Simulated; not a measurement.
**AgAu: the effect of functional**

AgAu:

```
Au Ag
1.0
     2.89550    0.00000    0.00000
    -1.44775    2.50757    0.00000
     0.00000    0.00000    4.63343
Au Ag
1 1
Direct
  0.66667 0.33333 0.00000
  0.00000 0.00000 0.50000
```

The cell comes from a database or a generator and needn't be the stable form of this composition.

The cell isn't the ideal one: volume scaled by 0.96.

Alike in all runs:

```yaml
Program: an electronic-structure code
Task: single point
Potentials_or_basis: all-electron LAPW, scalar-relativistic
Cutoff: 250 eV (chosen from the basis error)
Basis_error_allowed: 0.001 eV/atom
k_mesh: 10 × 10 × 6
Occupations: fermi-dirac, width 0.05 eV
Spin: no spin polarisation
```

```csv
functional,pressure (GPa)
LDA,-4.5
PBEsol,?
r2SCAN,5.3
```

Question: What does the run with functional PBEsol give?

Answer: Pressure 0.3 GPa.

Timing: 3 timed runs behind this (inputs of 2 atoms) took 44 to 52 s of wall time each, on one thread of Intel Xeon at 2.7 GHz. The hosts were shared with other jobs. The program was a development build.
